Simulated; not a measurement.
BN: Sb on a N site

The calculation used DFT PBE, scalar-relativistic, plane waves, PAW. (420 eV cutoff, 2×2×2 k-mesh, Gaussian smearing of 0.01 eV, collinear spin in charge +1, -1 alone)

Host crystal, relaxed:

```yaml
crystal:
  lattice:
    - [2.51218, 0.00000, 0.00000]
    - [-1.25609, 2.17561, 0.00000]
    - [0.00000, 0.00000, 8.34316]
  atoms:
    - { symbol: B, position: [0.33333, 0.66667, 0.25000] }
    - { symbol: B, position: [0.66667, 0.33333, 0.75000] }
    - { symbol: N, position: [0.33333, 0.66667, 0.75000] }
    - { symbol: N, position: [0.66667, 0.33333, 0.25000] }
```

Supercell of 48 atoms, rows in host cell vectors: 0 0 -1; 2 -2 0; -4 -2 0. Atoms relax at the host's cell, keeping the symmetry that the supercell leaves at the site. The cell is small, so energies carry finite-size errors of tenths of an eV. The host's Kohn–Sham gap is 4.40 eV.

Spin-orbit coupling is left out, which matters for the bands and energies of heavy elements.

Defect: Sb on a N site at (0.333, 0.667, 0.750) of the host cell, charge -1.

**Question.** Give the relaxed supercell.

**Answer.**
```
B Sb N
1.0
     0.00000    0.00000   -8.34316
     7.53654   -4.35123    0.00000
    -7.53654   -4.35123    0.00000
B Sb N
24 1 23
Direct
  0.75000 0.00000 0.66667
  0.75000 0.50007 0.66667
  0.75000 0.16661 0.50018
  0.75000 0.83339 0.33357
  0.75000 0.66690 0.50005
  0.75000 0.33333 0.33333
  0.75000 0.00000 0.16674
  0.75000 0.49993 0.16660
  0.75000 0.16649 0.99977
  0.75000 0.83351 0.83328
  0.75000 0.66667 0.00000
  0.75000 0.33310 0.83315
  0.25000 0.21580 0.66667
  0.25000 0.66555 0.66667
  0.25000 0.34208 0.49779
  0.25000 0.00000 0.33222
  0.25000 0.78420 0.45087
  0.25000 0.48904 0.32459
  0.25000 0.16888 0.17762
  0.25000 0.65792 0.15571
  0.25000 0.33445 0.00111
  0.25000 0.00000 0.88246
  0.25000 0.83112 0.00875
  0.25000 0.51096 0.83554
  0.25000 0.00000 0.66667
  0.25000 0.50248 0.66667
  0.25000 0.17784 0.49010
  0.25000 0.82216 0.31226
  0.25000 0.64559 0.48883
  0.25000 0.33333 0.33333
  0.25000 0.00000 0.16914
  0.25000 0.49752 0.16419
  0.25000 0.17657 0.02107
  0.25000 0.82343 0.84450
  0.25000 0.66667 0.00000
  0.25000 0.35441 0.84324
  0.75000 0.16677 0.66667
  0.75000 0.66666 0.66667
  0.75000 0.33333 0.49999
  0.75000 0.00000 0.33333
  0.75000 0.83323 0.49990
  0.75000 0.49999 0.33334
  0.75000 0.16668 0.16667
  0.75000 0.66667 0.16666
  0.75000 0.33334 0.00000
  0.75000 0.00000 0.83343
  0.75000 0.83332 0.00000
  0.75000 0.50001 0.83334
```
Around the defect: 3 B at 1.88 Å. The run ended with a moment of 0.25 μB, which may not be the ground spin state.

Wall-clock times with 48 atoms in the input, where recorded: PBE single point, 2.5 s on 4 threads of Intel Xeon 6975P-C (Granite Rapids); PBE relaxation (3 runs), 48 to 75 s each on 4 threads (processor not recorded). Launch command: `dft run input.yaml --threads 4 --pin off --max-ram 6144MiB --backend cpu --events-out ev --progress --plain --runs-dir out`. This isn't a like-for-like benchmark. Some machines were shared with other jobs. The program was a development build.
